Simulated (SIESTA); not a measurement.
**CuO: equation of state with PBEsol**

CuO:

```xyz
6
Lattice="4.1609 0.0000 0.0000 0.0000 4.1609 0.0000 0.0000 0.0000 3.8876" Properties=species:S:1:pos:R:3 pbc="T T T"
Cu    2.0805    0.0000    1.9438
Cu    0.0000    2.0805    1.9438
Cu    0.0000    0.0000    0.0000
O     0.0000    0.0000    1.9438
O     2.0805    0.0000    0.0000
O     0.0000    2.0805    0.0000
```

Measurements of this composition are mostly on another form, of space group No. 15.

```json
{
  "Program": "SIESTA 5.4.2",
  "Task": "equation of state",
  "Functional": "PBEsol",
  "Potentials or basis": "PseudoDojo 0.4 standard (PBEsol files)",
  "Basis": "DZP (energy shift 0.003 Ry; two zetas on semicore shells)",
  "Grid cutoff": "800 Ry",
  "Energy shift": "0.003 Ry",
  "k mesh": "7 × 7 × 7",
  "Occupations": "fermi-dirac, width 0.05 eV",
  "Spin": "no spin polarisation"
}
```

| Property | Result |
| --- | --- |
| Equilibrium volume | 10.95 Å³/atom |
| Bulk modulus at fixed shape and positions | 158 GPa |
| Pressure derivative of the bulk modulus | 4.4 |

Energy against volume, from the lowest point:
```
volume (Å³/atom)  energy (meV/atom)
          10.545               7.75
          10.769               1.36
          10.994               0.00
          11.218               3.07
          11.442              10.09
          11.667              20.70
          11.891              34.55
```

All runs of the series together: 12 min on 1 thread of AMD EPYC 7R43 64-Core Processor (Zen 3), on a shared host.

Caveat: short orbitals over semicore shells can move pressures by several GPa; the cell was scaled at fixed shape and fractional positions, which overstates the stiffness of a crystal with free parameters, most of all of layers and chains; the basis of atomic orbitals isn't converged, which shifts pressures, moduli and gaps; the run has no spin polarisation.
